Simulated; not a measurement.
# AgCl (Chlorargyrite): gaps at several levels of theory

Aim: the gap, band edges and levels at named points of AgCl (Chlorargyrite).

The COD entry's cell or inner coordinates are ideal or old and differ from later refinements, so a difference from it is no clean test against experiment.

Method: DFT PBEsol, scalar-relativistic, plane waves, PAW.

That is the level of the relaxation; later steps name their own.

**1. The structure to begin with**

It takes space group Fm-3m (No. 225, cubic). Conventional cell: a = 5.470 Å, b = 5.470 Å, c = 5.470 Å, α = 90.00°, β = 90.00°, γ = 90.00°. Ag (site symmetry m-3m) has 6 Cl at 2.73 Å as nearest neighbours. Cl (site symmetry m-3m) is surrounded by 6 Ag at 2.73 Å.

Structure file:

```
Ag Cl
1.0
     0.00000    2.73500    2.73500
     2.73500    0.00000    2.73500
     2.73500    2.73500    0.00000
Ag Cl
1 1
Direct
  0.00000 0.00000 0.00000
  0.50000 0.50000 0.50000
```

The structure comes from the Crystallography Open Database.

(A quick probe on a coarse mesh, which set the mesh and smearing, is not shown.)

**3. The relaxation**

Input file input.yaml:

```yaml
crystal:
  lattice:
    - [0.0, 2.735, 2.735]
    - [2.735, 0.0, 2.735]
    - [2.735, 2.735, 0.0]
  atoms:
    - { symbol: Ag, position: [0.0, 0.0, 0.0] }
    - { symbol: Cl, position: [0.5, 0.5, 0.5] }
basis:
  ecutwfc: 420
kpoints:
  mp_grid: { grid: [8, 8, 8] }
hamiltonian:
  xc: pbesol
scf:
  occupations: { method: gaussian, width: 0.02 }
output:
  forces: true
  stress: true
  eigenvalues: true
relax:
  adjacent_minimum: "off"
  f_tol: 0.005
  max_steps: 80
  cell: { stress_tol: 0.05 }
```

Launch:

```bash
$ dft run input.yaml --threads 2 --pin off --max-ram 5120MiB --backend cpu --events-out ev --progress --plain --runs-dir out
```

Further runs follow: band edges over the whole zone; the run at PBEsol on the hybrid's mesh; levels with HSE06.

Q: Predict the outcome of this session. Wanted: relaxed cell; volume; formation energy; gap, HSE06.

The runs gave:

| quantity | value |
| --- | --- |
| relaxed cell (conventional) | a = 5.448 Å, b = 5.448 Å, c = 5.448 Å, α = 90.00°, β = 90.00°, γ = 90.00° |
| space group (0.01 Å) | Fm-3m (No. 225) |
| volume | 20.21 Å³/atom |
| formation energy (elements from runs with the same settings, not shown) | -0.42 eV/atom |
| gap, HSE06 | 2.40 eV, indirect |

In words: The cell shrank by 1.2 % in volume on relaxing. The start is a reported cell, which holds thermal expansion that this zero-temperature run lacks. A measured lattice constant a of AgCl is 5.5491 Å (299.15 K; a printed reference work, data compilation); the calculated 5.448 Å misses it by -1.8 %. That is the cell relaxed with PBEsol, without thermal expansion or zero-point motion. At HSE06 the gap is 2.40 eV, from L to Γ. A measured gap of AgCl is 3.249 eV (indirect; a printed reference work, data compilation); the calculated 2.40 eV misses it by -0.85 eV. That is HSE06, the nearest rung, at the geometry relaxed with PBEsol, without temperature or excitons.

**Sources of the measured values.**

From a printed reference work, data compilation, for a bulk crystal of AgCl: band gap 3.249 eV (indirect); lattice constant a 5.5491 Å at 299.15 K.

Timing: 3 of the runs behind this (inputs of 2 atoms) took 0.47 to 19 s of wall time each, on 2 threads of Intel Xeon 6975P-C (Granite Rapids). The hosts were shared, so the times are rough. The program was a development build.
